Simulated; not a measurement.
**One structure type (Fm-3m), one member withheld**

These are results of DFT, LDA, all-electron LAPW, scalar-relativistic, not measurements.

All cells have space group Fm-3m and are held fixed (conventional cell and sites). Prototypes and MP cells are computed structures that needn't be known or stable phases of these compounds. Gaps are the smallest over the k mesh and a high-symmetry path; Bader charges come from PAW runs of the same cells. Open d or f shells run without spin or U come out metallic where the real compound may not be. Semilocal functionals give too small gaps and can close them; gaps under 0.4 eV may also close off the mesh.

No spin–orbit coupling, which matters for the heavy atoms here.

LaTe: a = 6.42 Å, b = 6.42 Å, c = 6.42 Å; La 4a (0.000 0.000 0.000), Te 4b (0.500 0.000 0.000); 10×10×10 mesh, smearing 0.08 eV, COD 1537884, reported
HgTe: a = 5.84 Å, b = 5.84 Å, c = 5.84 Å; Hg 4a (0.000 0.000 0.000), Te 4b (0.500 0.000 0.000); 10×10×10 mesh, smearing 0.08 eV, COD 1538296, reported
BiTe: a = 6.47 Å, b = 6.47 Å, c = 6.47 Å; Bi 4a (0.000 0.000 0.000), Te 4b (0.500 0.000 0.000); 10×10×10 mesh, smearing 0.08 eV, COD 9008604, reported
SnTe: a = 6.31 Å, b = 6.31 Å, c = 6.31 Å; Sn 4a (0.000 0.000 0.000), Te 4b (0.500 0.000 0.000); 11×11×11 mesh, smearing 0.08 eV, COD 9008726, reported

| compound | P (GPa) | gap (eV) | Bader charges (e) |
| --- | --- | --- | --- |
| LaTe | -2.1 | none | La +1.35, Te -1.35 |
| BiTe | -2.8 | none | Bi +0.38, Te -0.38 |
| SnTe | -1.7 | 0.08 | Sn +0.59, Te -0.59 |

Predict the row of HgTe (no spin polarisation).

P (GPa): 3.9, gap (eV): none, Bader charges (e): Hg -0.02, Te +0.02.

Timing: 8 timed runs behind this (inputs of 2 atoms) needed 11 to 46 s of wall time each (median 17 s), on one thread of various Arm Neoverse and Intel Xeon processors. Launch command: `dft run input.yaml --threads 1 --pin off --max-ram 3072MiB --backend cpu --events-out ev --progress --plain --runs-dir out`. The hosts were shared, so the times are rough. The program was a development build.
